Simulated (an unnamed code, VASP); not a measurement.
**One calculation of BAs, two programs**

Contents of INCAR:

```
PREC = Accurate
ENCUT = 520
EDIFF = 1E-6
ISMEAR = -4
SIGMA = 0.1
LREAL = F
LASPH = T
NELM = 60
ALGO = Normal
ISIF = 2
LWAVE = F
LCHARG = T
GGA = PE
LELF = T
LVHAR = T
NBANDS = 11
```

The input KPOINTS:

```
regular mesh
0
Gamma
  11 11 11
```

The input POSCAR:

```
BAs
1.0
    0.0000000000      2.3885000000      2.3885000000
    2.3885000000      0.0000000000      2.3885000000
    2.3885000000      2.3885000000      0.0000000000
B As
1 1
Direct
   -0.0225000000      0.0075000000      0.0075000000
    0.2725000000      0.2425000000      0.2425000000
```

Input for the unnamed code:

```yaml
crystal:
  lattice:
    - [0.0, 2.3885, 2.3885]
    - [2.3885, 0.0, 2.3885]
    - [2.3885, 2.3885, 0.0]
  atoms:
    - { symbol: B, position: [-0.0225, 0.0075, 0.0075] }
    - { symbol: As, position: [0.2725, 0.2425, 0.2425] }
kpoints:
  mp_grid: { grid: [11, 11, 11] }
scf:
  occupations: { method: tetrahedron_uncorrected }
  mixing: { preconditioner: none }
  lower_state_search: standard
hamiltonian:
  xc: pbe
  pseudopotentials: { kind: all_electron, lapw: { basis_error: 0.001 } }
output:
  forces: true
  stress: true
  eigenvalues: true
  populations: true
```

Alike in both runs: task single point; functional PBE; k mesh 11 × 11 × 11; no spin polarisation.

|  | VASP | unnamed code |
| --- | --- | --- |
| version | VASP 6.6.1 | unnamed code |
| potentials or method | VASP PAW PBE potentials, release 64 (B, As) | all-electron LAPW, scalar-relativistic |
| plane-wave cutoff (eV) | 520 | see its input |
| occupations | tetrahedron | tetrahedron-uncorrected |

```csv
,VASP,unnamed code,unnamed code less VASP
gap on the k mesh at the Fermi level (eV),0.57,0.59,+0.014
pressure (GPa),4.7,3.9,-0.72
largest component of the traceless stress (GPa),4.15,3.97,-0.175
rms of the force components (eV/Å),1.463,1.439,-0.0240
```

Atom by atom the forces differ by 0.024 eV/Å (rms over components). The unnamed code ran all-electron here, so the differences hold the error of VASP's frozen core and of both bases. The unnamed code warned: «band_table_not_solved_further».

Caveats: an odd mesh through Γ misses points on the zone boundary, where band edges often lie; forces of over 1 eV/Å show positions far from the minimum, so gaps and moduli don't describe the material at rest.

How long it took:

- unnamed code: 35 s of wall time on 1 thread of an Arm Neoverse V2, started by `dft run input.yaml --threads 1 --pin off --max-ram 2048MiB --backend cpu --events-out ev --progress --plain --runs-dir out`.

Each time is that of a single run on a host shared with other jobs, which can slow it. A run may also have computed things that aren't shown. The unnamed code was a development build. These times show the scale of the cost.
